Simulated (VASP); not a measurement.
The system is NaCrO2.

```
CELL_PARAMETERS angstrom
1.49540 0.86337 5.25411
-1.49540 0.86337 5.25411
0.00000 -1.72674 5.25411
ATOMIC_POSITIONS crystal
Cr 0.00000 0.00000 0.00000
Na 0.50000 0.50000 0.50000
O 0.73280 0.73280 0.73280
O 0.26720 0.26720 0.26720
```

The cell is a database's computed one.

* Program: VASP 6.6.1
* Task: relaxation of cell and atoms
* Functional: PBE
* Potentials or basis: VASP PAW PBE potentials, release 64 (Cr_pv, Na_pv, O_s)
* Cutoff: 480 eV
* k mesh: 10 × 10 × 10
* Occupations: fermi-dirac, width 0.05 eV
* Spin: collinear spin, ferromagnetic start
* Starting moments: [3.0, 0.0, 0.0, 0.0] μB

At the start: pressure 4.6 GPa; volume 10.18 Å³/atom.

Problem. How do energy, volume and symmetry change on relaxing?

Solution. Over 8 steps the energy falls by 4.7 meV/atom and the volume is 10.52 Å³/atom (+3.4 %); space group R-3m (No. 166, to 0.05 Å); moment 3.00 μB per cell.

Step by step:
```
step  energy change (eV)  largest force (eV/Å)  pressure (GPa)  volume (Å³)
   1              0.0000                0.0025            4.55        40.70
   2             -0.0111                0.3130           -2.18        42.43
   3             -0.0155                0.2071            0.03        41.81
   4             -0.0182                0.0760           -0.01        41.96
   5             -0.0187                0.0033            0.01        42.04
   6             -0.0187                0.0019            0.02        42.05
   7             -0.0187                0.0064            0.06        42.05
   8             -0.0188                0.0017           -0.06        42.08
```

Final structure:
```xyz
4
Lattice="1.5116 0.8727 5.3167 -1.5116 0.8727 5.3167 0.0000 -1.7454 5.3167" Properties=species:S:1:pos:R:3 pbc="T T T"
Cr    0.0000    0.0000   15.9502
Na    0.0000    0.0000    7.9751
O     0.0000    0.0000   11.6730
O     0.0000    0.0000    4.2772
```

Caveat: a cell with one magnetic atom can't hold antiferromagnetic order, which such compounds often take.

The PBE cell relaxation behind this (4 atoms in its input) needed 23 min on one MPI rank of Intel Xeon Platinum 8488C (Sapphire Rapids). Command: `mpirun -np 1 vasp_std > vasp.out`. The host was shared with other jobs, which can slow a run.
